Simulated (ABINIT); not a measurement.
Here is an ABINIT 10.8.3 (patched build) calculation.

File run.abi:

```
ndtset 2

pp_dirpath "./"
pseudos "Si.LDA_PW-JTH.xml, C.LDA_PW-JTH.xml"

acell 3*1.0
rprim
     0.0000000000     4.1177132256     4.1177132256
     4.1177132256     0.0000000000     4.1177132256
     4.1177132256     4.1177132256     0.0000000000
ntypat 2
znucl 14 6
natom 2
typat 1 2
xred
     0.0000000000     0.0000000000     0.0000000000
     0.7500000000     0.7500000000     0.7500000000

ecut 544.227725 eV
pawecutdg 40.0

ixc -1007

occopt 3
tsmear 0.00183747

nstep 100

iomode 3
prtwf 0
prteig 0
prtebands 0
prtden1 1

kptopt1 1
ngkpt1 10 10 10
nshiftk1 1
shiftk1 0.0 0.0 0.0
nband1 8
tolvrs1 1.0e-9

iscf2 -2
getden2 1
nband2 12
nbdbuf2 2
tolwfr2 1.0e-12
kptopt2 -9
ndivsm2 5
prteig2 1
prtvol2 -3
kptbounds2
     0.0000000000     0.0000000000     0.0000000000
     0.5000000000     0.0000000000     0.5000000000
     0.5000000000     0.2500000000     0.7500000000
     0.3750000000     0.3750000000     0.7500000000
     0.0000000000     0.0000000000     0.0000000000
     0.5000000000     0.5000000000     0.5000000000
     0.6250000000     0.2500000000     0.6250000000
     0.5000000000     0.2500000000     0.7500000000
     0.5000000000     0.5000000000     0.5000000000
     0.3750000000     0.3750000000     0.7500000000
```

Potentials or basis: JTH PAW LDA v2.0.

The run is started by

```console
$ abinit run.abi > log 2>&1
```

(1) What does it give for the pressure?

(2) What does it give for the band gap along the path?

(3) What does it give for the band gap on the k mesh?

Answers

(1) -4.8 GPa.

(2) 1.32 eV, indirect (least direct gap 4.53 eV).

(3) 1.32 eV, indirect (least direct gap 4.53 eV).

**The experiment to reproduce.**

“Insight into the structural, elastic and electronic properties of a new orthorhombic 6O-SiC polytype”, 2020, pmc:7200658 quotes, for a bulk crystal of SiC: band gap 2.4 eV (indirect).

Measured gap of SiC: 2.4 eV (indirect; quoted in “Insight into the structural, elastic and electronic properties of a new orthorhombic 6O-SiC polytype”, 2020, pmc:7200658). This calculation gives 1.32 eV (-1.08 eV). The value is that of LDA-VWN, without temperature or zero-point motion. Semilocal functionals fall short of measured gaps as a rule.

The LDA-VWN band structure behind this (2 atoms in its input) took 20 s of wall time on one thread of Arm Neoverse V1. The host was shared with other jobs.
